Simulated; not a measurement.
# CuCl2: the effect of functional

Crystal: CuCl2.

```
Cu Cl
1.0
     4.60931    0.00000    0.00000
     0.00000    4.60931    0.00000
     0.00000    0.00000    4.40239
Cu Cl
1 2
Cartesian
  0.0000 0.0000 0.0000
  0.0000 2.3047 0.0000
  2.3047 0.0000 0.0000
```

Measurements of this composition are mostly on another form, of space group No. 12.

The cell isn't the ideal one: volume scaled by 1.06.

Alike in all runs:

- Program: an electronic-structure code
- Task: single point
- Potentials or basis: all-electron LAPW, scalar-relativistic
- Cutoff: 273 eV (chosen from the basis error)
- Basis error allowed: 0.002 eV/atom
- k mesh: 6 × 6 × 6
- Occupations: fermi-dirac, width 0.05 eV
- Spin: no spin polarisation

Question: One run gave: pressure -2.6 GPa. Which functional did it use?
A. PBEsol
B. LDA
C. r2SCAN

Answer: C.

| functional | pressure (GPa) |
| --- | --- |
| LDA | -4.7 |
| PBEsol | -3.2 |
| r2SCAN | -2.6 |

Caveats: an odd number of electrons without spin polarisation forces a metal; a magnetic or distorted state may lie lower; the run has no spin polarisation; this functional lacks dispersion, which binds the layers, so the pressure and a relaxed spacing across them are unreliable (some runs).

Wall-clock times with 3 atoms in the input: LDA single point, 25 s; PBEsol single point, 26 s; r2SCAN single point, 34 s. They ran on 2 threads of Intel Xeon at 2.5 GHz (Skylake/Cascade Lake). Each time covers all that its run computed. The hosts were shared, and the program was a development build.
